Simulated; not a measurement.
## What DFT gives for LuAl$_{2}$Ge$_{2}$

```
CELL_PARAMETERS angstrom
4.16901 0.00000 0.00000
-2.08450 3.61047 0.00000
0.00000 0.00000 6.62932
ATOMIC_POSITIONS crystal
Al 0.33330 0.66670 0.64150
Al 0.66670 0.33330 0.35850
Lu 0.00000 0.00000 0.00000
Ge 0.33330 0.66670 0.25137
Ge 0.66670 0.33330 0.74863
```

Level: PBE, no spin polarisation; 420 eV; 9×9×5 Γ-centred mesh; cold occupations (width 0.2918 eV); the program, fixed geometry.

**Question.** How is the charge shared?

**Answer.** Bader charges in e: Lu +1.49, Al +1.62, Ge -2.36. In the mean Al gives up most and Ge takes most.

**Question.** What is the formation energy?

**Answer.** -0.33 eV an atom against the elements' usual phases (free molecules for gases, crystals otherwise, with no correction for O₂ or N₂), so it is bound against them; other compounds may still compete. Relaxing would lower it.

**Question.** Which atom feels the largest force, and which way?

**Answer.** The largest is on Al2 (and as large on other atoms): 0.05 eV/Å, components (0.00, 0.00, -0.05). It makes 74° with the line to a nearest neighbour, Ge4 at 2.51 Å.

**Question.** Metal or insulator?

**Answer.** It is a metal, with about 1.8 states/eV a cell as the mean within 0.25 eV of the Fermi level, mostly Lu d (44 %), Al p (17 %) and Al s (15 %).

**Question.** What does the stress say?

**Answer.** The pressure is 1.8 GPa (compression positive), so with the atoms held at these fractions the cell would first expand. The principal stresses -0.6, 3.0, 3.0 GPa differ, so its shape would change too.

Origin: a database entry at a rescaled volume. Caveats: wide smearing.

Timing: the run behind this (5 atoms in its input) took 61 s of wall time on one thread (processor not recorded). The program was a development build.
